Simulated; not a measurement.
## LuCuTe₂: parities and Z2 indices, calculated with an electronic-structure code

Space group P-3m1 (No. 164), 4 atoms in the cell of the first input below: a = 4.218 Å, b = 4.218 Å, c = 6.636 Å, α = 90.00°, β = 90.00°, γ = 120.00°.

The structure comes from the Materials Project database of computed cells (whether it is a measured phase wasn't checked), taken without relaxation; such computed volumes mostly lie a few per cent over measured ones, and more in layered crystals (pressure -3.6 GPa with this functional, without spin–orbit coupling). Functional: PBEsol.

Input:

```yaml
crystal:
  lattice:
    - [4.218233379, 0.0, 0.0]
    - [-2.1091166895, 3.6530972653, 0.0]
    - [0.0, 0.0, 6.6364985702]
  atoms:
    - { symbol: Cu, position: [0.0, 0.0, 0.5] }
    - { symbol: Lu, position: [0.0, 0.0, 0.0] }
    - { symbol: Te, position: [0.3333333333, 0.6666666667, 0.272253] }
    - { symbol: Te, position: [0.6666666667, 0.3333333333, 0.727747] }
basis:
  ecutwfc: 420
  ecutrho_ratio: 4
kpoints:
  mp_grid: { grid: [6, 6, 4] }
hamiltonian:
  xc: pbesol
scf:
  occupations: { method: gaussian, width: 0.05 }
output:
  forces: true
  stress: true
  eigenvalues: true
  populations: true
  hubbard: { sites: [{ species: Lu, l: f }] }
  topological_invariants: true
magnetization:
  noncollinear: true
  spin_orbit: true
```

```bash
dft run input.yaml --threads 8 --pin off --max-ram 15360MiB --backend cpu --events-out ev --progress --plain --runs-dir out
```

Time: 90 s on 8 threads of Intel(R) Xeon(R) Platinum 8375C CPU @ 2.90GHz (Ice Lake), with other jobs on the host, peak memory 2.2 GiB.

Without spin–orbit coupling the gap on a 10×10×6 mesh is 0.28 eV. With it, in a separate run (self-consistent on 8×8×4, bands on 12×12×6), a gap of 0.05 eV parts the filled from the empty bands (a gap on a mesh is an upper bound, as the edges may lie between its points, so gaps on unlike meshes don't measure the coupling's effect alone). The indices are those of the lowest 76 bands, and their direct separation from the next band is open.

Odd-parity bands among them at the eight time-reversal-invariant momenta (inversion centre at 0.000 0.000 0.000):

```tsv
k	odd bands
0.0 0.0 0.0	44
0.0 0.0 0.5	50
0.0 0.5 0.0	44
0.0 0.5 0.5	50
0.5 0.0 0.0	44
0.5 0.0 0.5	50
0.5 0.5 0.0	44
0.5 0.5 0.5	50
```

Task: What are the Z2 indices by the rule of Fu and Kane?

Result: Each Kramers pair counts once, so δ = (−1)^(odd bands / 2): +, −, +, −, +, −, +, −. The product of all eight gives ν0, the products over the planes k_i = 1/2 the weak indices: (0;000). The Wilson-loop planes give (0;000).

Task: The cell is scaled in volume by 0.96 and 1.05 with the atoms carried along. Do the indices change?

Result: No.

```tsv
volume ratio	pressure with spin–orbit coupling (GPa)	smallest direct separation sampled (eV)	at k	separation	Z2
0.96	-1.3	0.547	0.00 -0.50 -0.50	open	(0;000)
1.00	-3.6	0.661	0.00 -0.50 -0.50	open	(0;000)
1.05	-5.8	0.787	0.00 -0.50 -0.50	open	(0;000)
```

Caveats: Kohn–Sham gaps are too small; Z2 indices don't see topology that rests on crystal symmetry, and an even number of inversions cancels; atoms feel forces of up to 0.16 eV/Å at volume ratio 0.96; the cell shown stands at -3.6 GPa, so it isn't this functional's equilibrium.

The occupied bands of LuCuTe₂ are trivial in the Z2 sense at all three volumes, and the parity counts follow from its closed-shell ions, Lu(III), Cu(I) and telluride. The rise from 44 to 50 odd bands between the planes k_z = 0 and k_z = 0.5 is no sign of band inversion. Copper sits half a cell above the inversion centre, so the Bloch phase reverses the parity of its states: the filled s and d shells become odd, the p shell even. The two Te atoms are exchanged by inversion and give equal numbers of even and odd states on both planes.

The small gap of 0.05 eV doesn't imply closeness to a topological transition, since the smallest direct separation sampled at that volume is 0.661 eV; the gap is therefore indirect. The direct separation shrinks on compression, probably because stronger overlap broadens the bands. An indirect overlap alone would make the compound a semimetal without changing these indices.
